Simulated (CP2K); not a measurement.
HfSeS under changes of volume

One of the cells (24.858 Å³/atom); the others are scaled copies at fixed shape and fractional positions:

```
Hf Se S
1.0
     3.70204    0.00000    0.00000
    -1.85102    3.20606    0.00000
     0.00000    0.00000    6.28316
Hf Se S
1 1 1
Direct
  0.00000 0.00000 0.98812
  0.33333 0.66667 0.24248
  0.66667 0.33333 0.76939
```

The cell comes from a database or a generator and needn't be the stable form of this composition.

- Program: CP2K 2026.2
- Functional: PBE
- Potentials or basis: POTENTIAL_UZH Hf GTH-PBE-q12, Se GTH-PBE-q6, S GTH-PBE-q6; TZVP-MOLOPT-PBE-GTH basis
- Density cutoff: 6123 eV
- k mesh: 8 × 8 × 5
- Occupations: fermi-dirac, width 0.05 eV
- Spin: no spin polarisation

```csv
volume (Å³/atom),energy over the lowest point (meV/atom),pressure (GPa),gap on the mesh (eV),largest force (eV/Å)
23.367,39.89,7.4,0.77,1.074
23.864,?,?,?,?
24.361,7.78,3.1,0.84,0.514
24.858,1.15,1.2,0.87,0.264
25.355,0.00,-0.5,0.90,0.128
25.853,3.83,-2.0,0.93,0.282
26.350,12.20,-3.4,0.95,0.475
```

Q: What does the run at 23.864 Å³/atom give?

A: Energy over the lowest point 20.48 meV/atom; pressure 5.1 GPa; gap on the mesh 0.81 eV; largest force 0.784 eV/Å.

Worked out: A Birch-Murnaghan fit of order 3 (a polynomial in V^(-2/3)) to the other rows has its minimum at 25.22 Å³/atom with B0 = V·E''(V) = 84 GPa and B' = 4.0 at fixed shape and positions, which overstates the stiffness. It gives 20.49 meV/atom at 23.864 Å³/atom, against the run's 20.48, and -dE/dV = 5.1 GPa, against 5.1. A straight line through the other rows of the gap, of slope 1.51 eV per unit of ln V, gives 0.81 eV, against the run's 0.81.

Energies are extrapolated to zero smearing.

Caveats: spin-orbit coupling is left out, which moves the levels of the heavy elements; an odd mesh through Γ misses points on the zone boundary, where band edges often lie; this functional lacks dispersion, which binds the layers, so the pressure and a relaxed spacing across them are unreliable; the basis of atomic orbitals isn't converged, which shifts pressures, moduli and gaps; forces of over 1 eV/Å show positions far from the minimum, so gaps and moduli don't describe the material at rest (some runs).

Cost: 7 timed runs behind this (PBE single point; inputs of 3 atoms) took 41 to 55 s of wall time each (median 45 s), on one thread of Arm Neoverse N1. Launch command: `OMP_NUM_THREADS=1 cp2k.psmp -i hfses_eos.inp -o hfses_eos.out`. The hosts were shared with other jobs.
